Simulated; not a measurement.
Runs of the program on CuNiAu. Symmetry: P3m1, No. 156, trigonal system. Conventional cell: a = 2.746 Å, b = 2.746 Å, c = 6.341 Å, α = 90.00°, β = 90.00°, γ = 120.00°. Around Au (site symmetry 3m) lie 3 Ni at 2.71 Å and 3 Cu at 2.74 Å and 6 Au at 2.75 Å. Cu (site symmetry 3m) has 3 Ni at 2.48 Å and 3 Au at 2.74 Å and 6 Cu at 2.75 Å as nearest neighbours. Around Ni (site symmetry 3m) lie 3 Cu at 2.48 Å and 3 Au at 2.71 Å and 6 Ni at 2.75 Å. The cell comes from a database or a generator and needn't be the stable form of this composition.

```csv
spin,fixed moment (μB),k mesh,gap on the mesh (eV),pressure (GPa),moment (μB),largest force (eV/Å)
"non-collinear, random start",-,8 × 8 × 3,none,-7.4,0.18,0.03
"collinear, ferromagnetic start",-,11 × 11 × 4,none,-7.2,0.00,0.04
"collinear, ferrimagnetic start",-,11 × 11 × 4,none,-7.2,0.00,0.04
"collinear, ferromagnetic start",1.6,9 × 9 × 4,-,(a),1.60,0.04
"collinear, antiferromagnetic start",-,11 × 11 × 4,none,-7.2,0.00,0.04
"collinear, ferromagnetic start",3.2,9 × 9 × 4,-,1.7,3.20,0.04
"collinear, program default start",0.0,9 × 9 × 4,-,-7.1,0.00,0.05
"collinear, ferromagnetic start",2.0,9 × 9 × 4,-,(b),2.00,0.04
```

Alike in all rows: task single point; level PBEsol; potentials or basis built-in PAW; cell as given; cutoff (eV) 420; smearing fermi-dirac 0.05 eV.

**Question.** Estimate the missing entries.

**Answer.** (a) -4.3; (b) -3.2.

Caveats: the PAW data sets come from PBE, with cores solved anew for the run's functional, which leaves a small shift of forces and pressure; the total moment is fixed, so each spin has its own Fermi level (some runs); the thresholds are loose for stress (some runs); the starting moments weren't kept (some runs).

A k mesh can miss the band edges, and the runs leave out spin-orbit coupling on Au.

A gap of «none» marks a metal or a gap under the smearing width.

Time and hardware: 8 timed runs behind this (PBEsol single point; inputs of 3 atoms) took 10 s to 2.3 min of wall time each (median 29 s), on 2 threads of Intel Xeon at 2.5 GHz (Skylake/Cascade Lake). Launch command: `dft run input.yaml --threads 2 --pin off --max-ram 5632MiB --backend cpu --events-out ev --progress --plain --runs-dir out`. The hosts were shared with other jobs. The program was a development build.
